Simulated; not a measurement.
Crystal: TePtSe.

```
Pt Te Se
1.0
     3.90767    0.00000    0.00000
    -1.95383    3.38414    0.00000
     0.00000    0.00000    5.34241
Pt Te Se
1 1 1
Direct
  0.33333 0.66667 0.99249
  0.00000 0.00000 0.25261
  0.66667 0.33333 0.75490
```

The cell comes from a database or a generator and needn't be the stable form of this composition.

Program: an electronic-structure code. Alike in all runs: task band structure; potentials or basis all-electron LAPW, scalar-relativistic; no spin polarisation; cell as given; k mesh 8 × 8 × 5; cutoff (eV) 273; smearing fermi-dirac 0.05 eV; basis error allowed 0.002 eV/atom.

Q: Order these runs on this cell by their pressure, lowest first.
A. level PBEsol
B. level r2SCAN
C. level LDA

A: C (-4.5 GPa), A (-2.4 GPa), B (0.1 GPa).

Cost: 3 timed runs behind this (inputs of 3 atoms) needed 36 to 42 s of wall time each, on 2 threads of Arm Neoverse V2. The hosts were shared with other jobs. The program was a development build.
